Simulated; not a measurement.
## Convergence notes, G0W0 on BN (P6_3/mmc)

BN (P6_3/mmc) from a database structure, relaxed with r2SCAN+rVV10; one-shot G0W0 without spin-orbit coupling. No spin polarisation and no zero-point or thermal motion.

Space group P6_3/mmc (No. 194). a = 2.501 Å, b = 2.501 Å, c = 6.523 Å, α = 90.00°, β = 90.00°, γ = 120.00°
```
atom  site  symmetry       x       y       z
   B    2c      -6m2  0.3333  0.6667  0.2500
   N    2d      -6m2  0.3333  0.6667  0.7500
```

Gaps are read over the mesh points alone. G0W0 values are finite-basis, finite-mesh values.

| start | potentials | frequency model | mesh | empty bands | screening cutoff (eV) | Kohn-Sham gap (eV) | G0W0 gap (eV) |
| --- | --- | --- | --- | --- | --- | --- | --- |
| PBE | PAW | contour deformation | 9×9×4 | 105 | 120 | 4.39 | 5.87 |
| PBE | PAW | contour deformation | 9×9×4 | 261 | 220 | 4.39 | 6.04 |
| PBE | PAW | contour deformation | 9×9×4 | 480 | 300 | 4.39 | 6.10 |
| HSE06 | PAW | contour deformation | 9×9×4 | 261 | 220 | 5.73 | 6.68 |
| r2SCAN | PAW | contour deformation | 9×9×4 | 261 | 220 | 4.97 | 6.30 |
| PBE0 | PAW | contour deformation | 9×9×4 | 261 | 220 | 6.47 | 6.90 |
| PBE | PAW | Godby-Needs pole | 9×9×4 | 261 | 220 | 4.39 | 6.00 |
| PBE | PAW | contour deformation | 12×12×4 | 57 | 80 | 4.25 | 5.59 |
| PBE | norm-conserving | contour deformation | 9×9×4 | 261 | 220 | 4.39 | 6.07 |

Over the mesh points the PBE gap of 4.39 eV becomes a quasiparticle gap of 6.10 eV (H to k = (0.111, 0.444, 0)), a change of +1.71 eV. Renormalisation factors Z lie between 0.74 and 0.84.

Raising bands and cutoff together moves the gap by +0.17 eV (120 to 220 eV), then +0.06 eV (220 to 300 eV); the last step is still large, so the basis limit isn't reached. Starting from HSE06 (5.73 eV against PBE's 4.39 eV) gives 6.68 eV, +0.64 eV from G0W0@PBE at the same screening cutoff. Starting from r2SCAN (4.97 eV against PBE's 4.39 eV) gives 6.30 eV, +0.26 eV from G0W0@PBE at the same screening cutoff. Starting from PBE0 (6.47 eV against PBE's 4.39 eV) gives 6.90 eV, +0.86 eV from G0W0@PBE at the same screening cutoff. The Godby-Needs plasmon pole differs from contour deformation by -0.04 eV. Norm-conserving potentials (wave cutoff 1240 eV against 420 eV) shift the quasiparticle gap by +0.03 eV and the PBE gap by 0.00 eV. r2SCAN runs take a wave cutoff of 500 eV.

Coordinates of k points refer to the reciprocal vectors of the primitive cell of the runs.

Time and hardware: 9 timed runs behind this (inputs of 4 atoms) needed 57 s to 2.4 min of wall time each (median 90 s), on one NVIDIA H100 GPU, with 4 threads of AMD EPYC 7R13 (Zen 3). The hosts were shared with other jobs. The program was a development build.
